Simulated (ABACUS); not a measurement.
# AlAs (F-43m) in ABACUS: equation of state, part 2 of 2

ABACUS 3.10.1. Earlier steps stand in the parts before.

**6. Equation of state, PBEsol, 23.13 Å³/atom (volume scaled by 1.02)**

The input, INPUT:

```
INPUT_PARAMETERS
suffix              AlAs
calculation         scf
basis_type          pw
pseudo_dir          ./
symmetry            1
dft_functional      pbesol
ecutwfc             84
pseudo_rcut         7
nspin               1
nbands              13
ks_solver           dav
smearing_method     fd
smearing_sigma      0.00367493
scf_thr             1e-08
scf_nmax            100
mixing_type         broyden
mixing_beta         0.7
cal_force           1
cal_stress          1
kpar                4
```

The input, STRU:

```
ATOMIC_SPECIES
As 74.9216 As.upf
Al 26.9815 Al.upf

LATTICE_CONSTANT
1.8897261246

LATTICE_VECTORS
0.0000000000 2.8491449171 2.8491449171
2.8491449171 0.0000000000 2.8491449171
2.8491449171 2.8491449171 0.0000000000

ATOMIC_POSITIONS
Direct

As
0.0
1
0.7500000000 0.7500000000 0.7500000000 1 1 1

Al
0.0
1
0.0000000000 0.0000000000 0.0000000000 1 1 1
```

The input, KPT:

```
K_POINTS
0
Gamma
8 8 8 0 0 0
```

Potentials or basis: PseudoDojo NC SR 0.4.1 PBEsol standard, plane waves.

Started as:

```console
$ OMP_NUM_THREADS=1 mpirun -np 4 abacus > log
```

running log:

```text
ABACUS v3.10.1

               Atomic-orbital Based Ab-initio Computation at UStc

 ------------------------------------------------------------------------------------

 READING GENERAL INFORMATION
                           global_out_dir = OUT.AlAs/
                           global_in_card = INPUT
                               pseudo_dir = ./
                              orbital_dir =
                                    DSIZE = 4
                                    GSIZE = 1

 READING UNITCELL INFORMATION
                                    ntype = 2
                  lattice constant (Bohr) = 1.88973
              lattice constant (Angstrom) = 1

 READING ATOM TYPE 1
                               atom label = As
                      L=0, number of zeta = 1
                      L=1, number of zeta = 1
                      L=2, number of zeta = 1
             number of atom for this type = 1

 READING ATOM TYPE 2
                               atom label = Al
                      L=0, number of zeta = 1
                      L=1, number of zeta = 1
                      L=2, number of zeta = 1
             number of atom for this type = 1

                        TOTAL ATOM NUMBER = 2
DIRECT COORDINATES
    atom                   x                   y                   z     mag                  vx                  vy                  vz
taud_As1            0.7500000000        0.7500000000        0.7500000000  0.0000        0.0000000000        0.0000000000        0.0000000000
taud_Al1            0.0000000000        0.0000000000        0.0000000000  0.0000        0.0000000000        0.0000000000        0.0000000000

                          Volume (Bohr^3) = 312.155
                             Volume (A^3) = 46.2565

 Lattice vectors: (Cartesian coordinate: in unit of a_0)
                   +0            +2.84914            +2.84914
             +2.84914                  +0            +2.84914
             +2.84914            +2.84914                  +0
 Reciprocal vectors: (Cartesian coordinate: in unit of 2 pi/a_0)
            -0.175491           +0.175491           +0.175491
            +0.175491           -0.175491           +0.175491
            +0.175491           +0.175491           -0.175491
 The esolver type has been set to : ksdft_pw

                PAO radial cut off (Bohr) = 7

 Read in pseudopotential file is As.upf
                     pseudopotential type = NC
          exchange-correlation functional = PBESOL
                 nonlocal core correction = 1
                        valence electrons = 15
                                     lmax = 2
                           number of zeta = 3
                     number of projectors = 6
                           L of projector = 0
[... 5 lines left out ...]
                PAO radial cut off (Bohr) = 7

 Read in pseudopotential file is Al.upf
                     pseudopotential type = NC
          exchange-correlation functional = PBESOL
                 nonlocal core correction = 1
                        valence electrons = 3
                                     lmax = 2
                           number of zeta = 2
                     number of projectors = 6
                           L of projector = 0
                           L of projector = 0
                           L of projector = 1
                           L of projector = 1
                           L of projector = 2
                           L of projector = 2
     initial pseudo atomic orbital number = 13

 SETUP THE ELECTRONS NUMBER
            electron number of element As = 15
      total electron number of element As = 15
            electron number of element Al = 3
      total electron number of element Al = 3
            AUTOSET number of electrons:  = 18
                           occupied bands = 9
                                   NBANDS = 13
                                   NLOCAL = 18

%%%%%%%%%%%%%%%%%%%%%%%%%%%%%%%%%%%%%%%%%%%%%%%%%%%%%%%%%%%%%%%%%%%%%%%%%%%%%%%%%%%%%%%%%%%%%%%%%%%%%%%%%%
[... 146 lines left out ...]
        1            367           4693
 --------------- sum -------------------
        1            367           4693

 SETUP NONLOCAL PSEUDOPOTENTIALS IN PLANE WAVE BASIS
 As non-local projectors:
 projector 1 L=0
 projector 2 L=0
 projector 3 L=1
 projector 4 L=1
 projector 5 L=2
 projector 6 L=2
 Al non-local projectors:
 projector 1 L=0
 projector 2 L=0
 projector 3 L=1
 projector 4 L=1
 projector 5 L=2
 projector 6 L=2
      TOTAL NUMBER OF NONLOCAL PROJECTORS = 36

 Init Non-Local PseudoPotential table :
 Init Non-Local-Pseudopotential done.

                                     npwx = 4062

 Make real space PAO into reciprocal space.
       max mesh points in Pseudopotential = 701
     dq(describe PAO in reciprocal space) = 0.01
                                    max q = 1104

 number of pseudo atomic orbitals for As is 3
WARNING: norm of atomic wavefunction # 2 of atomic type As is 0.99998, renormalized
WARNING: norm of atomic wavefunction # 3 of atomic type As is 0.998504, renormalized

 number of pseudo atomic orbitals for Al is 2
WARNING: norm of atomic wavefunction # 1 of atomic type Al is 0.99922, renormalized
WARNING: norm of atomic wavefunction # 2 of atomic type Al is 0.98516, renormalized

 -------------------------------------------
 SELF-CONSISTENT
 -------------------------------------------
                                 init_chg = atomic

 PW ALGORITHM --------------- ION=   1  ELEC=   1--------------------------------
 Notice: Threshold on eigenvalues was too large.
 hsover_error=0.18 > DRHO=0.0601555
 Origin diag ethr = 0.01
 New diag ethr = 0.000334197

 Density error is 0.0597642039432
                          Error Threshold = 0.000334197087398
----------------------------------------------------------
     Energy           Rydberg                 eV
----------------------------------------------------------
 E_KohnSham     -216.5630992175      -2946.4921258973
 E_Harris       -214.6907665735      -2921.0177333875
 E_Fermi        0.4813613978         6.5492578079
----------------------------------------------------------
[... 63 lines left out ...]
 Density error is 2.02917020749e-09
                          Error Threshold = 4.7326005866e-10
----------------------------------------------------------
     Energy           Rydberg                 eV
----------------------------------------------------------
 E_KohnSham     -216.5698949094      -2946.5845860292
 E_KS(sigma->0) -216.5698949085      -2946.5845860161
 E_Harris       -216.5695483735      -2946.5798711668
 E_band         -19.8701234507       -270.3468988928
 E_one_elec     -136.3570890444      -1855.2333736969
 E_Hartree      75.2959687079        1024.4542108577
 E_xc           -49.1742710575       -669.0502813787
 E_Ewald        -106.3345035135      -1446.7551417852
 E_entropy(-TS) -0.0000000019        -0.0000000261
 E_descf        0.0000000000         0.0000000000
 E_exx          0.0000000000         0.0000000000
 E_Fermi        0.5053163284         6.8751813591
----------------------------------------------------------

 charge density convergence is achieved
 final etot is -2946.584586 eV
 EFERMI = 6.8751813591 eV

 STATE ENERGY(eV) AND OCCUPATIONS    NSPIN == 1
 1/8 kpoint (Cartesian) = 0.0000 0.0000 0.0000 (4015 pws)
       1       -28.2811     0.00390625
       2       -28.2811     0.00390625
       3       -28.2811     0.00390625
       4       -28.2701     0.00390625
       5       -28.2701     0.00390625
       6       -5.59743     0.00390625
       7        6.18779     0.00390625
       8        6.18779     0.00390625
       9        6.18779     0.00390625
      10        7.98623    8.73551e-13
      11        10.4229    5.97828e-34
      12        10.4229    5.97828e-34
      13        10.4229    5.97828e-34
[... 61 lines left out ...]
 6/8 kpoint (Cartesian) = 0.0000 0.0000 0.043873 (4047 pws)
       1       -28.2812      0.0234375
       2       -28.2808      0.0234375
       3       -28.2808      0.0234375
       4       -28.2701      0.0234375
       5       -28.2699      0.0234375
       6       -5.39837      0.0234375
       7        4.77561      0.0234375
       8        5.69732      0.0234375
       9        5.69732      0.0234375
      10        9.44211    1.18528e-24
      11        9.76735    1.77363e-27
      12        11.2168    4.56559e-40
      13        11.2168    4.56559e-40

[... levels at 2 further k points ...]

------------------------------------------------------------------------------------------
 TOTAL-FORCE (eV/Angstrom)
------------------------------------------------------------------------------------------
                       As1         0.0000000000         0.0000000000         0.0000000000
                       Al1         0.0000000000         0.0000000000         0.0000000000
------------------------------------------------------------------------------------------

----------------------------------------------------------------
 TOTAL-STRESS (KBAR)
----------------------------------------------------------------
        -9.0084034795         0.0000000000         0.0000000000
         0.0000000000        -9.0084034795        -0.0000000000
         0.0000000000        -0.0000000000        -9.0084034795
----------------------------------------------------------------
 TOTAL-PRESSURE: -9.008403 KBAR

 --------------------------------------------
 !FINAL_ETOT_IS -2946.5845860291651661 eV
 --------------------------------------------
```

Hardware: 4 MPI ranks of AMD EPYC 9R45 (Zen 5), shared host.

Results:

| Quantity | Value |
| --- | --- |
| Free energy | -2946.5846 eV |
| Pressure | -0.9 GPa |
| Band gap on the k mesh | 1.36 eV, indirect (least direct gap 1.80 eV) |

**7. Equation of state, PBEsol, 23.58 Å³/atom (volume scaled by 1.04)**

INPUT is that of step 6.

STRU: that of step 6 with these lines changed.

```diff
@@ -8,5 +8,5 @@
 LATTICE_VECTORS
-0.0000000000 2.8491449171 2.8491449171
-2.8491449171 0.0000000000 2.8491449171
-2.8491449171 2.8491449171 0.0000000000
+0.0000000000 2.8676463766 2.8676463766
+2.8676463766 0.0000000000 2.8676463766
+2.8676463766 2.8676463766 0.0000000000
```

KPT is that of step 6.

Started as:

```console
$ OMP_NUM_THREADS=1 mpirun -np 4 abacus > log
```

Hardware: 4 MPI ranks of AMD EPYC 9R45 (Zen 5), shared host.

It converged, with:

* Free energy: -2946.5759 eV
* Pressure: -2.2 GPa
* Band gap on the k mesh: 1.39 eV, indirect (least direct gap 1.65 eV)

**8. Equation of state, PBEsol, 24.04 Å³/atom (volume scaled by 1.06)**

INPUT is that of step 7.

STRU: that of step 7 with these lines changed.

```diff
@@ -8,5 +8,5 @@
 LATTICE_VECTORS
-0.0000000000 2.8676463766 2.8676463766
-2.8676463766 0.0000000000 2.8676463766
-2.8676463766 2.8676463766 0.0000000000
+0.0000000000 2.8859121326 2.8859121326
+2.8859121326 0.0000000000 2.8859121326
+2.8859121326 2.8859121326 0.0000000000
```

KPT is that of step 7.

Started as:

```console
$ OMP_NUM_THREADS=1 mpirun -np 4 abacus > log
```

Results (log left out):

| Item | Value |
| --- | --- |
| Free energy | -2946.5604 eV |
| Pressure | -3.3 GPa |
| Band gap on the k mesh | 1.42 eV, indirect (least direct gap 1.51 eV) |

**9. Equation of state, PBEsol**

Potentials or basis: PseudoDojo NC SR 0.4.1 PBEsol standard, plane waves.

No new run: the results of the series are fitted here.

Results:

```yaml
Equilibrium_volume: 22.84 Å³/atom
Bulk_modulus: 72 GPa
Pressure_derivative_of_the_bulk_modulus: 4.2
```

Energy against volume, from the lowest point:
```csv
volume (Å³/atom),energy (meV/atom)
21.314,25.47
21.768,11.97
22.221,3.65
22.675,0.00
23.128,0.55
23.582,4.90
24.035,12.65
```
